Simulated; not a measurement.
Write the native input for the program that does the following.

```
Task                : band structure
Functional          : r2SCAN
Potentials or basis : all-electron LAPW, scalar-relativistic
Cutoff              : 513 eV (chosen from the basis error)
Basis error allowed : 0.002 eV/atom
k mesh              : 8 × 8 × 8
Occupations         : fermi-dirac, width 0.05 eV
Spin                : collinear spin, ferromagnetic start
Starting moments    : [0.0, 1.0, 0.0, 0.0] μB
```

LuNiC2:

```
CELL_PARAMETERS angstrom
3.44770 0.00000 0.00000
0.00000 2.22836 2.95700
0.00000 -2.22836 2.95700
ATOMIC_POSITIONS crystal
Lu 0.00000 0.99823 0.99823
Ni 0.50000 0.38891 0.38891
C 0.50000 0.54479 0.85307
C 0.50000 0.85307 0.54479
```

The cell is a database's computed one.

One way to write it, as run:

input.yaml

```yaml
crystal:
  lattice:
    - [3.44770319, 0.0, 0.0]
    - [0.0, 2.22836484, 2.95699915]
    - [0.0, -2.22836484, 2.95699915]
  atoms:
    - { symbol: Lu, position: [0.0, 0.99823287, 0.99823287] }
    - { symbol: Ni, position: [0.5, 0.38890523, 0.38890523], spin: 1.0 }
    - { symbol: C, position: [0.5, 0.54479085, 0.85307206] }
    - { symbol: C, position: [0.5, 0.85307206, 0.54479085] }
kpoints:
  mp_grid: { grid: [8, 8, 8] }
  band_path:
    path:
      - [0.0, 0.0, 0.0]
      - [0.0, 0.391974453, -0.391974453]
      - [0.0, 0.0, -0.5]
      - [-0.5, 0.0, -0.5]
      - [-0.5, 0.391974453, -0.391974453]
      - [-0.5, 0.0, 0.0]
      - [0.0, 0.0, 0.0]
      - [0.0, -0.5, -0.5]
    npoints: 12
scf:
  occupations: { method: fermi_dirac, width: 0.05 }
hamiltonian:
  xc: r2scan
  pseudopotentials: { kind: all_electron, lapw: { basis_error: 0.002 } }
magnetization:
  spin_polarized: true
output:
  forces: true
  stress: true
  eigenvalues: true
```

Potentials or basis: all-electron LAPW, scalar-relativistic.

Launch:

```sh
$ dft run input.yaml --threads 4 --pin off --max-ram 12288MiB --backend cpu --events-out ev --progress --plain --runs-dir out
```

It gave:

```yaml
Pressure: 0.7 GPa
Largest_force: 0.099 eV/Å
Band_gap_along_the_path: none (metal or under the smearing width)
Net_moment: 0.00 μB per cell
Absolute_moment: 0.00 μB per cell
```

Caveat: spin-orbit coupling is left out, which moves the levels of the heavy elements; the starting moments weren't kept.

Wall time 4 min on 4 threads of Arm Neoverse V1 (shared host), peak memory 1.5 GiB.
